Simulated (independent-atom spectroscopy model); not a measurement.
**Neutron scattering length density of TiZnBi₂O₆**

Material: TiZnBi₂O₆, density 7.133 g/cm³ (from a DFT-relaxed cell). Computed from tabulated neutron scattering lengths and cross sections; absorption goes as the wavelength, and magnetic scattering is left out.

Input settings:

```yaml
task: "neutron"
elements: ["Ti", "Zn", "Bi", "O"]
counts: [1, 1, 2, 6]
density: 7.133   # g/cm^3
wavelength: 1.798   # A
hydrogen: "none present"
```

Wavelength 1.798 Å.

| Property | Result |
| --- | --- |
| Scattering length density | 3.71 × 10⁻⁶ Å⁻² |
| Critical q | 0.0137 Å⁻¹ |
| Absorption coefficient | 0.0498 cm⁻¹ |
| Incoherent coefficient | 0.0203 cm⁻¹ |
| N × coherent cross section (no crystal structure) | 0.337 cm⁻¹ |
| 1/e length, absorption and incoherent | 143 mm |
| X-ray scattering length density at Cu Kα (rₑNΣf₁, Henke) | 49.7 × 10⁻⁶ Å⁻² |
